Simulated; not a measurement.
Input of a run:

The input input.yaml:

```yaml
crystal:
  lattice:
    - [1.3245967099, 0.764756267, 4.2398614195]
    - [-1.3245967099, 0.764756267, 4.2398614195]
    - [0.0, -1.5295125341, 4.2398614195]
  atoms:
    - { symbol: Ir, position: [0.0, 0.0, 0.0], spin: 0.6 }
    - { symbol: Mn, position: [0.5, 0.5, 0.5], spin: 4.0 }
kpoints:
  mp_grid: { grid: [12, 12, 12] }
scf:
  occupations: { method: fermi_dirac, width: 0.05 }
hamiltonian:
  xc: pbesol
  pseudopotentials: { kind: all_electron, lapw: { basis_error: 0.001 } }
  hubbard:
    sites: [{ species: Ir, l: d, u_eff: 6 }, { species: Mn, l: d, u_eff: 6 }]
    double_counting: fll
    projectors: ortho-atomic
magnetization:
  spin_polarized: true
output:
  forces: true
  stress: true
  eigenvalues: true
  dos: { projected: false, de: 0.1, e_range: [-14, 8] }
```

Potentials or basis: all-electron LAPW, scalar-relativistic.

Command:

```bash
$ dft run input.yaml --threads 2 --pin off --max-ram 6144MiB --backend cpu --events-out ev --progress --plain --runs-dir out
```

Q: Predict the net moment.

A: 4.87 μB per cell.

Q: Estimate the absolute moment.

A: 4.88 μB per cell.

Q: Estimate the band gap on the k mesh.

A: None (metal or under the smearing width).

Q: Predict the site moments.

A: Ir +0.36; Mn +4.40 μB.

Stress tensor (GPa, compression positive):
```
56.79  0.00  0.00
 0.00 56.79  0.00
 0.00  0.00 30.72
```

Caveat: the magnetic state may not be the lowest; the pressure on the cell as given is tens of GPa; the U is typed as a test and isn't derived for this compound. The state reached can hang on the start; a lower one may exist.

Cost: the run behind this (2 atoms in its input) needed 14 min of wall time on 2 threads of Arm Neoverse V1, with a peak memory of 2.8 GiB. The host was shared, and the program was a development build.
